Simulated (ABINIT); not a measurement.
InP:

```
CELL_PARAMETERS angstrom
4.16811 0.00000 0.00000
-2.08406 3.60969 0.00000
0.00000 0.00000 6.83999
ATOMIC_POSITIONS crystal
In 0.33333 0.66667 0.00020
In 0.66667 0.33333 0.50020
P 0.33333 0.66667 0.37480
P 0.66667 0.33333 0.87480
```

Measurements of this composition are mostly on another form, of space group No. 216.

Base run:

* Program: ABINIT 10.8.3 (patched build)
* Functional: HCTH407
* Potentials or basis: JTH PAW PBE v2.0
* Cutoff: 599 eV
* k mesh: 7 × 7 × 4
* Occupations: fermi-dirac, width 0.05 eV
* Spin: no spin polarisation

Its results: band gap on the k mesh 0.95 eV, direct; pressure 2.5 GPa; largest force 0.004 eV/Å.

**Question.** The run is repeated on the same cell with these changes: functional from HCTH407 to PBEsol; k mesh from 7 × 7 × 4 to 3 × 3 × 2. What comes out?

**Answer.** Band gap on the k mesh 0.52 eV, direct; pressure -0.5 GPa; largest force 0.061 eV/Å.

Several settings changed at once, so the effect can't be laid on one alone.

Caveats: some runs use coarse meshes; the PAW data sets were made with another functional, which shifts forces and pressure a little; spin-orbit coupling is left out, which moves the levels of the heavy elements.

Wall time of the runs with 4 atoms in the input: PBEsol single point, 29 s; HCTH407 band structure, 4.2 min. They ran on one thread of Arm Neoverse V1. Launch command: `abinit run.abi > log 2>&1`. This isn't a like-for-like benchmark. The hosts were shared with other jobs, which can slow a run.
